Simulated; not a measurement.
Starting structure, (110) slab as cut from the bulk (WO2, P4_2/mnm (No. 136), (1 1 0) face):

```
CELL_PARAMETERS angstrom
2.66971 0.00000 0.00000
0.00000 7.00766 0.00000
0.00000 0.00000 27.47586
ATOMIC_POSITIONS crystal
O 0.00000 0.50000 0.27297
O 0.00000 0.00000 0.28843
W 0.00000 0.50000 0.34446
W 0.50000 0.00000 0.34446
O 0.50000 0.28032 0.34446
O 0.50000 0.71968 0.34446
O 0.00000 0.00000 0.40049
O 0.00000 0.50000 0.41596
W 0.00000 0.00000 0.47199
W 0.50000 0.50000 0.47199
O 0.50000 0.78032 0.47199
O 0.50000 0.21968 0.47199
O 0.00000 0.50000 0.52801
O 0.00000 0.00000 0.54348
W 0.00000 0.50000 0.59951
W 0.50000 0.00000 0.59951
O 0.50000 0.28032 0.59951
O 0.50000 0.71968 0.59951
O 0.00000 0.00000 0.65554
O 0.00000 0.50000 0.67100
W 0.00000 0.00000 0.72703
W 0.50000 0.50000 0.72703
O 0.50000 0.78032 0.72703
O 0.50000 0.21968 0.72703
```

The calculation used an electronic-structure code, DFT PBEsol, scalar-relativistic, plane waves, PAW. Settings: cutoff 420 eV, Γ-centred mesh 13×5×1 on the computed 24-atom cell, Gaussian smearing of 0.10 eV; no spin polarisation. A dipole correction removes the field between periodic images along c.

All atoms are free. The cell is fixed. Force threshold 0.02 eV/Å.

(1) Where does it end?

Spin-orbit coupling is left out, which matters for the bands of heavy elements. Spin polarisation was left out, and a magnetic state may lie lower. Charge leaks into the vacuum, so work functions can be off.

## Answers

(1) The energy falls by 2.249 eV in 7 steps, to:

```yaml
crystal:
  lattice:
    - [2.66971, 0.00000, 0.00000]
    - [0.00000, 7.00766, 0.00000]
    - [0.00000, 0.00000, 27.47586]
  atoms:
    - { symbol: O, position: [0.00000, 0.50000, 0.27607] }
    - { symbol: O, position: [0.00000, 0.00000, 0.29167] }
    - { symbol: W, position: [0.00000, 0.50000, 0.33751] }
    - { symbol: W, position: [0.50000, 0.00000, 0.34202] }
    - { symbol: O, position: [0.50000, 0.28314, 0.34744] }
    - { symbol: O, position: [0.50000, 0.71686, 0.34744] }
    - { symbol: O, position: [0.00000, 0.00000, 0.39913] }
    - { symbol: O, position: [0.00000, 0.50000, 0.41725] }
    - { symbol: W, position: [0.00000, 0.00000, 0.46977] }
    - { symbol: W, position: [0.50000, 0.50000, 0.47071] }
    - { symbol: O, position: [0.50000, 0.78090, 0.47134] }
    - { symbol: O, position: [0.50000, 0.21910, 0.47134] }
    - { symbol: O, position: [0.00000, 0.50000, 0.52790] }
    - { symbol: O, position: [0.00000, 0.00000, 0.54191] }
    - { symbol: W, position: [0.00000, 0.50000, 0.59857] }
    - { symbol: W, position: [0.50000, 0.00000, 0.59691] }
    - { symbol: O, position: [0.50000, 0.27985, 0.59900] }
    - { symbol: O, position: [0.50000, 0.72015, 0.59900] }
    - { symbol: O, position: [0.00000, 0.00000, 0.65434] }
    - { symbol: O, position: [0.00000, 0.50000, 0.67160] }
    - { symbol: W, position: [0.00000, 0.00000, 0.72236] }
    - { symbol: W, position: [0.50000, 0.50000, 0.72693] }
    - { symbol: O, position: [0.50000, 0.78262, 0.73382] }
    - { symbol: O, position: [0.50000, 0.21738, 0.73382] }
```

Wall times: PBEsol cell relaxation (6 atoms), 6.4 s on 4 threads of AMD EPYC 9R45 (Zen 5); PBEsol relaxation (24 atoms), 7 min on 2 threads (processor not recorded). This isn't a like-for-like benchmark. Some hosts were shared with other jobs. The program was a development build.
